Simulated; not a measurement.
The system is Ag.

```
CELL_PARAMETERS angstrom
2.88620 0.00000 0.00000
-1.44310 2.49952 0.00000
0.00000 0.00000 10.00000
ATOMIC_POSITIONS crystal
Ag 0.00000 0.00000 0.50000
Ag 0.00000 0.00000 0.00000
Ag 0.66667 0.33333 0.75000
Ag 0.33333 0.66667 0.25000
```

This isn't the form of Ag at room conditions, which is fcc.

Program: an electronic-structure code. Alike in all runs: potentials or basis all-electron LAPW, scalar-relativistic; no spin polarisation; cell as given; k mesh 11 × 11 × 3; smearing fermi-dirac 0.05 eV.

Order these runs on this cell by their pressure, lowest first.
A. level LDA; cutoff (eV) 223; basis error allowed 0.002 eV/atom
B. level r2SCAN; cutoff (eV) 223; basis error allowed 0.002 eV/atom
C. level PBEsol; cutoff (eV) 241; basis error allowed 0.001 eV/atom

A (-11.4 GPa), C (-7.2 GPa), B (-3.4 GPa).

Not every run made on this cell is shown here.

Timing: 3 timed runs behind this (inputs of 4 atoms) took 13 to 27 s of wall time each, on 2 threads of Arm Neoverse V2 or Intel Xeon Platinum 8259CL (Skylake/Cascade Lake). The hosts were shared, and the program was a development build.
